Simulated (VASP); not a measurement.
TbTl:

```
Tl Tb
1.0
     3.76000    0.00000    0.00000
     0.00000    3.76000    0.00000
     0.00000    0.00000    3.76000
Tl Tb
1 1
Direct
  0.50000 0.50000 0.50000
  0.00000 0.00000 0.00000
```

- Program: VASP 6.6.1
- Task: relaxation of cell and atoms
- Functional: rSCAN
- Potentials or basis: VASP PAW PBE potentials, release 64 (Tl_d, Tb)
- Cutoff: 600 eV
- k mesh: 7 × 7 × 7
- Occupations: methfessel-paxton, width 0.1 eV
- Spin: collinear spin, ferromagnetic start
- Starting moments: [0.0, 6.0] μB

At the start: pressure 1.8 GPa; volume 26.58 Å³/atom.

**Question.** Where does the relaxation end?

**Answer.** Over 4 steps the energy falls by 5.3 meV/atom and the volume is 27.47 Å³/atom (+3.4 %); space group Pm-3m (No. 221, to 0.05 Å); moment 6.27 μB per cell.

Step by step:
```csv
step,energy change (eV),largest force (eV/Å),pressure (GPa),volume (Å³)
1,0.0000,0.0000,1.83,53.16
2,-0.0096,0.0000,-0.38,55.53
3,-0.0105,0.0000,-0.09,55.04
4,-0.0105,0.0000,-0.02,54.95
```

Final structure:
```
Tl Tb
1.0
     3.80177    0.00000    0.00000
     0.00000    3.80177    0.00000
     0.00000    0.00000    3.80177
Tl Tb
1 1
Direct
  0.50000 0.50000 0.50000
  0.00000 0.00000 0.00000
```

Caveat: the magnetic or orbital state may not be the lowest; the PAW data sets were made with another functional, which shifts forces and pressure a little; without U or exact exchange the f levels are misplaced, which can close gaps and shift moments and volumes.

The rSCAN cell relaxation behind this (2 atoms in its input) took 12 min on one MPI rank of Intel Xeon 6975P-C (Granite Rapids). Launch command: `mpirun -np 1 vasp_std > vasp.out`. The host was shared with other jobs.
